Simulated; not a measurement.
**What U does to EuSi (Cmcm)**

The geometry is a structure from the Materials Project, held fixed and not relaxed.

Functional, mesh and filling: PBE, 7×7×7 k mesh, Fermi–Dirac smearing of 0.05 eV. PAW means the program on its default frozen-core files; LAPW is all-electron LAPW. Site moments are integrated in spheres about the atoms, whose radii differ between the methods.

The first input and its command:

```yaml
crystal:
  lattice:
    - [2.3018191081, -5.5467029939, 0.0]
    - [2.3018191081, 5.5467029939, 0.0]
    - [0.0, 0.0, 3.94654927]
  atoms:
    - { symbol: Eu, position: [0.14181147, 0.85818853, 0.75], spin: 7.0 }
    - { symbol: Eu, position: [0.85818853, 0.14181147, 0.25], spin: 7.0 }
    - { symbol: Si, position: [0.43492788, 0.56507212, 0.75] }
    - { symbol: Si, position: [0.56507212, 0.43492788, 0.25] }
magnetization:
  spin_polarized: true
kpoints:
  mp_grid: { grid: [7, 7, 7] }
scf:
  occupations: { method: fermi_dirac, width: 0.05 }
hamiltonian:
  xc: pbe
  pseudopotentials: { kind: paw }
output:
  forces: true
  stress: true
  eigenvalues: true
  hubbard: { sites: [{ species: Eu, l: f }] }
  populations: true
```

Command: `dft run input.yaml --threads 2 --pin off --max-ram 6144MiB --backend cpu --events-out ev --progress --plain --runs-dir out`

The input for «U = 6 eV on Eu f» by LAPW differs from it in these lines, output keys apart:

```diff
-  pseudopotentials: { kind: paw }
+  pseudopotentials: { kind: all_electron, lapw: { basis_error: 0.001 } }
+  hubbard: { sites: [{ species: Eu, l: f, u_eff: 6 }] }
```

U is Dudarev's effective value on Löwdin-orthogonalised free-atom orbitals with fully localised double counting, unless a row says otherwise (a row with U and J takes Liechtenstein's form); the search for lower states is left at its default. Gaps are Kohn–Sham gaps on the k mesh over both spins.

| run | largest site moment PAW (μB) | largest site moment LAPW (μB) | gap PAW (eV) | gap LAPW (eV) | Eu f electrons PAW | electrons LAPW | P PAW (GPa) | P LAPW (GPa) |
| --- | --- | --- | --- | --- | --- | --- | --- | --- |
| no U | 6.76 | 6.99 | metal | metal | 6.77 | 6.76 | -0.9 | -0.8 |
| U = 3 eV on Eu f | 6.87 | 7.07 | metal | metal | 6.90 | 6.91 | 1.0 | 1.1 |
| U = 6 eV on Eu f | 6.92 | 7.10 | metal | metal | 6.96 | 6.96 | 2.1 | 2.2 |
| U = 8 eV on Eu f | 6.94 | – | metal | – | 6.97 | – | 2.6 | – |
| U = 6 eV on Eu f, standard search for lower states | 6.92 | – | metal | – | 6.96 | – | 2.1 | – |
| second moment reversed; U = 3 eV on Eu f | 6.85 | – | metal | – | 6.92 | – | ? | – |
| second moment reversed; U = 6 eV on Eu f | 6.90 | – | metal | – | 6.96 | – | 2.2 | – |
| second moment reversed; U = 8 eV on Eu f | 6.92 | – | metal | – | 6.98 | – | 2.7 | – |

**Question.** What belongs in the row "second moment reversed; U = 3 eV on Eu f", column "P PAW (GPa)"?

**Answer.** 1.2.

Spin–orbit coupling is left out although heavy atoms are present. In at least one run the program's final test of stability wasn't made or came to no verdict. With open f shells a run can end in a state that isn't the lowest. None of this fixes the real material's magnetic order: only patterns that fit the cell were computed, at zero temperature, with a functional that can overstate moments. Left out because they may lie on a higher state: PAW, second moment reversed; no U; LAPW, second moment reversed; no U; LAPW, second moment reversed; U = 6 eV on Eu f.

Time and hardware: 11 timed runs behind this (inputs of 4 atoms) needed 21 s to 4.2 min of wall time each (median 59 s), on 2 threads of Arm Neoverse V2. The hosts were shared, and the program was a development build.
